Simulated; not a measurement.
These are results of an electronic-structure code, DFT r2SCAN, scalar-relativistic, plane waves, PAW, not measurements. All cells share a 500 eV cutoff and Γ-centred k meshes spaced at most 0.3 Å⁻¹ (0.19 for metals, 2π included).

These are static lattice energies at zero pressure. The comparison covers the computed candidates alone. The k mesh leaves about 4 meV/atom of noise in metals. No run is spin-polarised.

16 distinct structures were compared, and only named types are asked about.

(1) Which is lower for Ru, the hcp or the samarium (9R) structure, and by how much?

(2) Which is lower for Ru, the beta-tungsten (A15) or the samarium (9R) structure, and by how much?

(3) Which is lower for Ru, the hcp or the beta-tungsten (A15) structure, and by how much?

## Answers

(1) The hcp structure, by 42 meV/atom. It takes 13.5 Å³/atom against 13.5.

(2) The samarium (9R) structure, by 366 meV/atom. It takes 13.5 Å³/atom against 13.9.

(3) The hcp structure, by 408 meV/atom. It takes 13.5 Å³/atom against 13.9.

Time and hardware: 24 of the runs behind this (r2SCAN cell relaxation) needed 5.3 s to 7.6 min of wall time each (median 64 s), on 1 to 4 threads of Arm Neoverse V2 or Intel Xeon Platinum 8488C (Sapphire Rapids), where recorded. Some hosts were shared, and the program was a development build.
